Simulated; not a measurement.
The system is HgSe.

```
Hg Se
1.0
     0.00000    2.90461    2.90461
     2.90461    0.00000    2.90461
     2.90461    2.90461    0.00000
Hg Se
1 1
Direct
  0.00000 0.00000 0.00000
  0.50000 0.50000 0.50000
```

Measurements of this composition are mostly on another form, of space group No. 216.

Base run:

| Item | Value |
| --- | --- |
| Program | unnamed code |
| Functional | PBEsol |
| Potentials or basis | built-in PAW |
| Cutoff | 420 eV (not typed: the program's choice for these potentials) |
| k mesh | 8 × 8 × 8 |
| Occupations | fermi-dirac, width 0.05 eV |
| Spin | no spin polarisation |

Its results: band gap on the k mesh none (metal or under the smearing width); pressure -4.3 GPa.

Task: After a change of settings the same cell gave: band gap on the k mesh none (metal or under the smearing width); pressure -6.3 GPa. Which change was it?
A. functional from PBEsol to PBE; occupations from fermi-dirac, width 0.05 eV to gaussian, width 0.011 eV
B. functional from PBEsol to revPBE
C. functional from PBEsol to RPBE
D. functional from PBEsol to LDA

Result: D.

LDA binds more tightly than PBEsol, so the same cell stands under less pressure.

Caveats: spin-orbit coupling is left out, which moves the levels of the heavy elements; the PAW data sets come from PBE, with cores solved anew for the run's functional, which leaves a small shift of forces and pressure.

Wall time of the runs with 2 atoms in the input: PBE single point, 1.1 s; PBE band structure, 2.8 s; revPBE band structure, 2.9 s; RPBE band structure, 2.9 s; PBEsol band structure, 3 s; LDA band structure, 3.9 s; PBEsol band structure with spin-orbit coupling, 34 s. They ran on 2 threads of Arm Neoverse V1. The times give a sense of scale, and aren't a controlled comparison. The hosts were shared with other jobs. The program was a development build.
